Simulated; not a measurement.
Bands of Ni₃Sn

```
Ni Sn
1.0
     0.00000    2.99000    2.99000
     2.99000    0.00000    2.99000
     2.99000    2.99000    0.00000
Ni Sn
3 1
Direct
  0.50000 0.50000 0.50000
  0.25000 0.25000 0.25000
  0.75000 0.75000 0.75000
  0.00000 0.00000 0.00000
```

Atoms are numbered in the order listed.

The geometry is COD entry 1522848, unchecked; take it as a test cell.

Spin–orbit coupling is left out, though it moves levels of the heavy atoms by tenths of an eV or more.

The calculation used DFT, PBE, all-electron LAPW, scalar-relativistic.

Numerical set-up: a Γ-centred 12×12×12 k mesh, Fermi–Dirac smearing of 0.05 eV, basis error target 1 meV/atom, spin-polarised from start moments Ni1 1.5, Ni2 1.5, Ni3 1.5 μB (the moments died away, and the run ended non-magnetic).

Points in fractions of the reciprocal vectors of this cell: Γ (0, 0, 0), X (0.5, 0, 0.5), U (0.625, 0.25, 0.625), K (0.375, 0.375, 0.75), L (0.5, 0.5, 0.5), W (0.5, 0.25, 0.75). The path joins them by straight lines in the order Γ–X–U–K–Γ–L–W–X; legs that retrace an earlier one aren't tabulated. Energies are in eV from the Fermi level.

Problem. Metal or insulator at this level of theory?

Solution. No gap opens: metallic or semimetallic.

Problem. Tabulate bands 35 to 40, counted from the lowest band of the run, along the path.

Solution. 
| k (1/Å) | point | band 35 | band 36 | band 37 | band 38 | band 39 | band 40 |
| --- | --- | --- | --- | --- | --- | --- | --- |
| 0.00 | Γ | -0.64 | -0.56 | -0.56 | 3.22 | 3.94 | 3.94 |
| 0.26 |  | -0.63 | -0.56 | -0.55 | 2.39 | 2.78 | 2.78 |
| 0.53 |  | -0.65 | -0.58 | -0.55 | 1.10 | 1.31 | 1.31 |
| 0.79 |  | -0.68 | -0.66 | -0.57 | -0.10 | 0.14 | 0.14 |
| 1.05 | X | -0.75 | -0.66 | -0.60 | -0.39 | -0.39 | -0.37 |
| 1.14 |  | -0.75 | -0.62 | -0.60 | -0.40 | -0.39 | -0.36 |
| 1.24 |  | -0.76 | -0.60 | -0.48 | -0.42 | -0.39 | -0.34 |
| 1.33 |  | -0.78 | -0.58 | -0.44 | -0.39 | -0.31 | -0.24 |
| 1.42 | U | -0.80 | -0.53 | -0.48 | -0.39 | -0.25 | 0.08 |
| 1.58 |  | -0.78 | -0.54 | -0.52 | -0.39 | -0.18 | 0.09 |
| 1.74 |  | -0.74 | -0.58 | -0.57 | -0.38 | -0.09 | -0.04 |
| 1.90 |  | -0.78 | -0.54 | -0.52 | -0.39 | -0.18 | 0.09 |
| 2.07 | K | -0.80 | -0.53 | -0.48 | -0.39 | -0.25 | 0.08 |
| 2.34 |  | -0.71 | -0.60 | -0.40 | -0.06 | 0.14 | 1.39 |
| 2.62 |  | -0.66 | -0.61 | -0.44 | 0.89 | 0.99 | 2.88 |
| 2.90 |  | -0.61 | -0.57 | -0.53 | 2.07 | 2.51 | 3.83 |
| 3.18 | Γ | -0.64 | -0.56 | -0.56 | 3.22 | 3.94 | 3.94 |
| 3.41 |  | -0.60 | -0.57 | -0.57 | 2.16 | 3.59 | 3.59 |
| 3.63 |  | -0.63 | -0.55 | -0.55 | 0.86 | 3.21 | 3.21 |
| 3.86 |  | -0.66 | -0.57 | -0.57 | -0.04 | 3.08 | 3.08 |
| 4.09 | L | -0.68 | -0.59 | -0.59 | -0.38 | 3.10 | 3.10 |
| 4.28 |  | -0.65 | -0.64 | -0.58 | -0.39 | 1.77 | 2.02 |
| 4.46 |  | -0.73 | -0.60 | -0.57 | -0.39 | 0.66 | 0.76 |
| 4.65 |  | -0.74 | -0.58 | -0.57 | -0.38 | -0.09 | -0.04 |
| 4.83 | W | -0.68 | -0.65 | -0.65 | -0.36 | -0.36 | -0.30 |
| 4.96 |  | -0.72 | -0.64 | -0.56 | -0.40 | -0.35 | -0.31 |
| 5.10 |  | -0.75 | -0.61 | -0.48 | -0.48 | -0.35 | -0.34 |
| 5.23 |  | -0.75 | -0.60 | -0.59 | -0.41 | -0.37 | -0.36 |
| 5.36 | X | -0.75 | -0.66 | -0.60 | -0.39 | -0.39 | -0.37 |

Time and hardware: the run behind this (4 atoms in its input) needed 6.5 min on one thread (processor not recorded). The program was a development build.
